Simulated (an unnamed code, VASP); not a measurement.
**One calculation of Li2S, two programs**

The input run.py:

```python
from ase.calculators.vasp import Vasp
from ase.dft.bandgap import bandgap
from ase.io import read

atoms = read('POSCAR')
calc = Vasp(
    directory='calc',
    xc='lda',
    pp='LDA',
    setups='recommended',
    pp_version='54',
    prec='Accurate',
    encut=520,
    ediff=1e-07,
    ismear=0,
    sigma=0.02,
    lreal=False,
    lasph=True,
    nelm=80,
    algo='Fast',
    isif=2,
    lwave=False,
    lcharg=False,
    kpts=[8, 8, 4],
    gamma=True,
    nbands=21,
)
atoms.calc = calc

print('energy (eV):', atoms.get_potential_energy())
print('free energy (eV):', atoms.get_potential_energy(force_consistent=True))
print('forces (eV/A):')
print(atoms.get_forces())
print('stress (eV/A^3, Voigt):', atoms.get_stress())
print('Fermi level (eV):', calc.get_fermi_level())
gap, top, bottom = bandgap(calc)
print('band gap (eV):', gap, 'from (spin, k, band)', top, 'to', bottom)
```

The input POSCAR:

```
Li2S
1.0
    3.9293119951      0.0000000000      0.0000000000
   -1.9646559975      3.4028840071      0.0000000000
    0.0000000000      0.0000000000      7.1071350000
S Li
2 4
Direct
    0.6666666667      0.3333333333      0.7500000000
    0.3333333333      0.6666666667      0.2500000000
    0.3333333333      0.6666666667      0.5921250000
    0.3333333333      0.6666666667      0.9078750000
    0.6666666667      0.3333333333      0.4078750000
    0.6666666667      0.3333333333      0.0921250000
```

File input.yaml:

```yaml
crystal:
  lattice:
    - [3.9293119951, 0.0, 0.0]
    - [-1.9646559975, 3.4028840071, 0.0]
    - [0.0, 0.0, 7.107135]
  atoms:
    - { symbol: S, position: [0.6666666667, 0.3333333333, 0.75] }
    - { symbol: S, position: [0.3333333333, 0.6666666667, 0.25] }
    - { symbol: Li, position: [0.3333333333, 0.6666666667, 0.592125] }
    - { symbol: Li, position: [0.3333333333, 0.6666666667, 0.907875] }
    - { symbol: Li, position: [0.6666666667, 0.3333333333, 0.407875] }
    - { symbol: Li, position: [0.6666666667, 0.3333333333, 0.092125] }
hamiltonian:
  xc: lda
  pseudopotentials: { kind: paw }
kpoints:
  mp_grid: { grid: [8, 8, 4] }
scf:
  occupations: { method: gaussian, width: 0.02 }
output:
  forces: true
  stress: true
  eigenvalues: true
```

The cell comes from a database or a generator and needn't be the stable form of this composition.

Alike in both runs: task single point; functional LDA; k mesh 8 × 8 × 4; occupations gaussian, width 0.02 eV; no spin polarisation.

|  | VASP | unnamed code |
| --- | --- | --- |
| version | VASP 6.6.1 | unnamed code |
| potentials or method | VASP PAW LDA potentials, release 54 (S, Li_sv) | unnamed-code PAW |
| plane-wave cutoff (eV) | 520 | 420 |
| valence electrons in the cell | 24 | 24 |

|  | VASP | unnamed code | unnamed code less VASP |
| --- | --- | --- | --- |
| gap on the k mesh at the Fermi level (eV) | 3.05 | 3.05 | 0.000 |
| least direct gap on the mesh (eV) | 3.36 | 3.35 | -0.015 |

Caveats: the PAW data sets come from PBE, with cores solved anew for the run's functional, which leaves a small shift of forces and pressure (unnamed code). Expect the measured gap to be larger: semilocal functionals such as LDA lack the derivative discontinuity. A k mesh can miss the band edges.

Cost of the runs:

- unnamed code: 1.5 s of wall time on 2 threads of an Arm Neoverse V1, started by `dft run input.yaml --threads 2 --pin off --max-ram 5632MiB --backend cpu --events-out ev --progress --plain --runs-dir out`.

Each time is that of a single run on a host shared with other jobs, which can slow it. A run may also have computed things that aren't shown. The unnamed code was a development build. These times show the scale of the cost.
